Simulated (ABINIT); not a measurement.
SbAs:

```xyz
2
Lattice="2.0327 1.1736 3.7166 -2.0327 1.1736 3.7166 0.0000 -2.3472 3.7166" Properties=species:S:1:pos:R:3 pbc="T T T"
Sb    0.0000    0.0000    8.5954
As    0.0000    0.0000    2.5544
```

The cell is a database's computed one.

```yaml
Program: ABINIT 10.8.3 (patched build)
Task: relaxation of cell and atoms
Functional: PBEsol
Potentials_or_basis: JTH PAW PBE v2.0 sp
Cutoff: 408 eV
k_mesh: 6 × 6 × 6
Occupations: fermi-dirac, width 0.05 eV
Spin: no spin polarisation
```

At the start: pressure -1.5 GPa; volume 26.60 Å³/atom.

**Question.** Where does the relaxation end?

**Answer.** Over 11 steps the energy falls by 11.9 meV/atom and the volume is 25.26 Å³/atom (-5.0 %); space group R3m (No. 160, to 0.05 Å).

Step by step:
```
step  energy change (eV)  largest force (eV/Å)  pressure (GPa)  volume (Å³)
   1              0.0000                0.1122           -1.55        53.20
   2             -0.0027                0.1281           -1.31        52.95
   3             -0.0139                0.2268            0.69        50.94
   4             -0.0156                0.1979            0.64        50.87
   5             -0.0227                0.0339            0.13        50.46
   6             -0.0230                0.0500            0.02        50.49
   7             -0.0234                0.0590           -0.08        50.51
   8             -0.0237                0.0451           -0.12        50.53
   9             -0.0239                0.0168           -0.07        50.54
  10             -0.0239                0.0020           -0.01        50.53
  11             -0.0239                0.0000            0.00        50.52
```

Final structure:
```
Sb As
1.0
     2.02827    1.17102    3.54536
    -2.02827    1.17102    3.54536
     0.00000   -2.34204    3.54536
Sb As
1 1
Cartesian
  0.0000 0.0000 8.1609
  0.0000 0.0000 2.4752
```

Caveat: the PAW data sets were made with another functional, which shifts forces and pressure a little; this set keeps more shells in the core, which shifts pressures and gaps.

Run time: a run of the PBEsol cell relaxation behind this (2 atoms in its input) needed 2 min on 4 MPI ranks of AMD EPYC 7571. The command was `mpirun --bind-to none -np 4 abinit run.abi > log 2>&1`. The host was shared with other jobs, which can slow a run.
